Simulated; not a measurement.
Crystal: BeSe.

```
CELL_PARAMETERS angstrom
0.00000 2.53500 2.53500
2.53500 0.00000 2.53500
2.53500 2.53500 0.00000
ATOMIC_POSITIONS crystal
Se 0.75000 0.75000 0.75000
Be 0.00000 0.00000 0.00000
```

Base run:

| Property | Result |
| --- | --- |
| Program | unnamed code |
| Functional | PBE0 |
| Potentials or basis | built-in PAW |
| Cutoff | 420 eV (not typed: the program's choice for these potentials) |
| k mesh | 6 × 6 × 6 |
| Occupations | fermi-dirac, width 0.05 eV |
| Spin | no spin polarisation |

Its results: band gap on the k mesh 4.05 eV, indirect (least direct gap 6.49 eV); pressure 4.0 GPa.

Task: The run is repeated on the same cell with these changes: functional from PBE0 to HSE06. What comes out?

Result: Band gap on the k mesh 3.36 eV, indirect (least direct gap 5.81 eV); pressure 4.0 GPa.

Caveats: the PAW data sets come from PBE, with cores solved anew for the run's functional, which leaves a small shift of forces and pressure; the thresholds are loose for stress.

Wall time of the runs with 2 atoms in the input: HSE06 band structure, 39 s; PBE0 band structure, 73 s. They ran on one NVIDIA H100 GPU, with 2 threads of AMD EPYC 7R13 (Zen 3). This isn't a like-for-like benchmark. The hosts were shared, and the program was a development build.
